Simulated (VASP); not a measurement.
A run of VASP 6.6.1 is set up as follows.

INCAR

```
  ALGO = Normal
  EDIFF = 1E-7
  ENCUT = 520
  GGA = PE
  ISIF = 2
  ISMEAR = 0
  LASPH = True
  LCHARG = False
  LREAL = False
  LWAVE = False
  NBANDS = 18
  NELM = 100
  PREC = Accurate
  SIGMA = 0.1
```

The input KPOINTS:

```
k-points
0
Gamma
  4 4 4
```

Contents of POSCAR:

```
SrHg
1.0
    3.9550000000      0.0000000000      0.0000000000
    0.0000000000      3.9550000000      0.0000000000
    0.0000000000      0.0000000000      3.9550000000
Sr Hg
1 1
Direct
    0.5000000000      0.5000000000      0.5000000000
    0.0000000000      0.0000000000      0.0000000000
```

Potentials or basis: VASP PAW PBE potentials, release 64 (Sr_sv, Hg).

Launch:

```console
$ cat potpaw_PBE.64/Sr_sv/POTCAR potpaw_PBE.64/Hg/POTCAR > POTCAR
$ mpirun -np 1 vasp_std > vasp.out
```

Problem. Estimate the band gap on the k mesh.

Solution. None (metal or under the smearing width).

Problem. Predict the pressure.

Solution. 1.9 GPa.

Caveat: the k mesh is coarse (spacing up to 0.40 Å⁻¹), so the values aren't converged. Spin-orbit coupling is left out, which matters for the levels of Hg.

Cost: the PBE single point behind this (2 atoms in its input) needed 11 s (wall time) on one MPI rank of Intel Xeon Platinum 8259CL (Skylake/Cascade Lake). The host was shared with other jobs.
